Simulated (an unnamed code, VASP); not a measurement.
# CaF2 in VASP and in the unnamed code

Contents of INCAR:

```
SYSTEM = CaF2
ALGO = Normal
EDIFF = 1E-7
ENCUT = 520
GGA = PS
ISIF = 2
ISMEAR = 0
LASPH = .True.
LCHARG = .True.
LELF = .True.
LREAL = .False.
LVHAR = .True.
LWAVE = .False.
NBANDS = 19
NELM = 80
PREC = Accurate
SIGMA = 0.05
```

KPOINTS

```
k-points
0
Gamma
  8 8 8
  0 0 0
```

POSCAR

```
CaF2
1.0
    0.0000000000      2.7380781250      2.7380781250
    2.7312500000      0.0068281250      2.7312500000
    2.7312500000      2.7312500000      0.0068281250
Ca F
1 2
Direct
    0.0000000000      0.0000000000      0.0000000000
    0.2500000000      0.2500000000      0.2500000000
    0.7500000000      0.7500000000      0.7500000000
```

Input for the unnamed code:

```yaml
crystal:
  lattice:
    - [0.0, 2.738078125, 2.738078125]
    - [2.73125, 0.006828125, 2.73125]
    - [2.73125, 2.73125, 0.006828125]
  atoms:
    - { symbol: Ca, position: [0.0, 0.0, 0.0] }
    - { symbol: F, position: [0.25, 0.25, 0.25] }
    - { symbol: F, position: [0.75, 0.75, 0.75] }
basis:
  ecutwfc: 420
kpoints:
  mp_grid: { grid: [8, 8, 8] }
hamiltonian:
  xc: pbesol
scf:
  occupations: { method: gaussian, width: 0.05 }
output:
  forces: true
  stress: true
  eigenvalues: true
  write_density: true
  write_potential: true
  elf: true
  volumetric_format: npy
```

Change from the starting cell: strain +0.0050 x Voigt [0, 0, 0, 1, 0, 0], atoms carried along.

Alike in both runs: task single point; functional PBEsol; k mesh 8 × 8 × 8; occupations gaussian, width 0.05 eV; no spin polarisation.

|  | VASP | unnamed code |
| --- | --- | --- |
| version | VASP 6.6.1 | unnamed code |
| potentials or method | VASP PAW PBE potentials, release 64 (Ca_sv, F) | scalar-relativistic, plane waves, PAW |
| plane-wave cutoff (eV) | 520 | 420 |
| valence electrons in the cell | 24 | 24 |

```csv
,VASP,unnamed code,unnamed code less VASP
gap on the k mesh at the Fermi level (eV),7.09,7.11,+0.023
least direct gap on the mesh (eV),7.35,7.37,+0.021
pressure (GPa),-1.7,-1.9,-0.24
largest component of the traceless stress (GPa),0.19,0.18,-0.012
rms of the force components (eV/Å),0.005,0.005,-0.0006
```

Atom by atom the forces differ by 0.001 eV/Å (rms over components). With one functional, cell and mesh, what is left measures potentials, basis and numerics.

Caveats: the PAW data sets were made with another functional, which shifts forces and pressure a little (VASP). A k mesh can miss the band edges.

Run times:

|  | VASP | unnamed code |
| --- | --- | --- |
| wall time | not given | 3.2 s |
| run on | 1 core | 1 thread |
| processor | AMD EPYC 7R43 (Zen 3) | not recorded |
| launch command | `mpirun -np 1 vasp_std > vasp.out` | `dft run input.yaml --threads 1 --pin off --max-ram 1228MiB --backend cpu --events-out ev --progress --plain --runs-dir out` |

Each time is that of a single run on a shared host, so it is rough. A time includes anything else that the run computed. The unnamed code was a development build.
